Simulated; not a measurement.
Runs of the program on EuMg2Sb2. The structure is trigonal, space group P-3m1 (No. 164). The conventional cell has a = 4.695 Å, b = 4.695 Å, c = 7.724 Å, α = 90.00°, β = 90.00°, γ = 120.00°. Eu (site symmetry -3m) has 6 Sb at 3.34 Å as nearest neighbours. Sb (site symmetry 3m) is surrounded by 4 Mg at 2.86 to 2.92 Å. Mg (site symmetry 3m) has 4 Sb at 2.86 to 2.92 Å as nearest neighbours.

```csv
task,level,cell,smearing,gap on the mesh (eV),pressure (GPa),moment (μB),relaxed volume (Å³/atom),largest force (eV/Å)
single point,PBE,as given,gaussian 0.013 eV,none,0.4,7.00,-,0.14
relaxation of cell and atoms,PBE+D3(BJ),relaxed,fermi-dirac 0.05 eV,none,0.0,7.00,28.18,-
relaxation of cell and atoms,PBE+D4,relaxed,fermi-dirac 0.05 eV,none,0.0,7.00,(a),-
single point,PBE,as given,gaussian 0.014 eV,none,0.4,7.00,-,0.14
```

Alike in all rows: potentials or basis built-in PAW; spin collinear, ferromagnetic start; k mesh 7 × 7 × 4; cutoff (eV) 420.

Task: Estimate the missing entries.

Result: (a) 28.45.

Caveats: spin-orbit coupling is left out, which moves the levels of the heavy elements; a cell with one magnetic atom can't hold antiferromagnetic order, which such compounds often take; without U or exact exchange the f levels are misplaced, which can close gaps and shift moments and volumes; the plane-wave basis is chosen anew once the cell has moved, so the energies of steps on either side of that aren't comparable (some runs); pairwise dispersion overbinds metals, which lowers pressure and volume (some runs).

A k mesh can miss the band edges, and the runs leave out spin-orbit coupling on Eu, Sb.

A gap of «none» marks a metal or a gap under the smearing width.

Wall times with 5 atoms in the input: PBE single point (2 runs), 12 to 13 s each; PBE+D4 cell relaxation, 40 s; PBE+D3(BJ) cell relaxation, 40 s. They ran on 2 threads of Intel Xeon 6975P-C (Granite Rapids). Launch command: `dft run input.yaml --threads 2 --pin off --max-ram 5632MiB --backend cpu --events-out ev --progress --plain --runs-dir out`. This isn't a like-for-like benchmark. The hosts were shared, so the times are rough. The program was a development build.
